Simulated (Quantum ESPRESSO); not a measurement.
Wanted: the native input for a Quantum ESPRESSO 7.5 run.

```yaml
Task: single point
Functional: PBE
Potentials_or_basis: SSSP 1.3 efficiency PBE
Cutoff: 816 eV
Density_cutoff: 5987 eV
k_mesh: 9 × 9 × 8
Occupations: fermi-dirac, width 0.05 eV
Spin: no spin polarisation
Mixing_beta: 0.5
Most_SCF_iterations: 120
SCF_threshold: 4e-10 Ry
```

The system is HfS.

```
CELL_PARAMETERS angstrom
3.38520 0.00000 0.00000
-1.69260 2.93167 0.00000
0.00000 0.00000 3.42924
ATOMIC_POSITIONS crystal
Hf 0.99464 0.00236 0.00600
S 0.66483 0.33717 0.51392
```

The cell comes from a database or a generator and needn't be the stable form of this composition.

The cell isn't the ideal one: atoms moved at random, drawn with an rms of 0.05 Å.

The input as run:

pw.in

```
&CONTROL
  calculation = 'scf'
  prefix = 'pwscf'
  outdir = './tmp'
  pseudo_dir = './pseudo'
  tprnfor = .true.
  tstress = .true.
  disk_io = 'nowf'
/
&SYSTEM
  ibrav = 0
  nat = 2
  ntyp = 2
  ecutwfc = 60
  ecutrho = 440
  nbnd = 15
  occupations = 'smearing'
  smearing = 'fd'
  degauss = 0.00367493
/
&ELECTRONS
  conv_thr = 4d-10
  electron_maxstep = 120
  mixing_beta = 0.5
/
ATOMIC_SPECIES
Hf   178.4900 Hf-sp.oncvpsp.upf
S     32.0600 s_pbe_v1.4.uspp.F.UPF
CELL_PARAMETERS angstrom
   3.3851959966    0.0000000000    0.0000000000
  -1.6925979983    2.9316657298    0.0000000000
   0.0000000000    0.0000000000    3.4292359600
ATOMIC_POSITIONS crystal
Hf    -0.0053590000    0.0023600000    0.0060000000
S      0.6648350000    0.3371690000    0.5139230000
K_POINTS automatic
9 9 8 0 0 0
```

Potentials or basis: SSSP 1.3 efficiency PBE.

Command:

```sh
$ OMP_NUM_THREADS=1 pw.x -in pw.in > pw.out
```

Results of the run:

```json
{"Pressure": "2.4 GPa", "Largest force": "0.273 eV/Å", "Band gap on the k mesh": "none (metal or under the smearing width)"}
```

Wall time 89 s on 1 thread of Arm Neoverse V2, with other jobs on the host, peak memory 0.31 GiB.
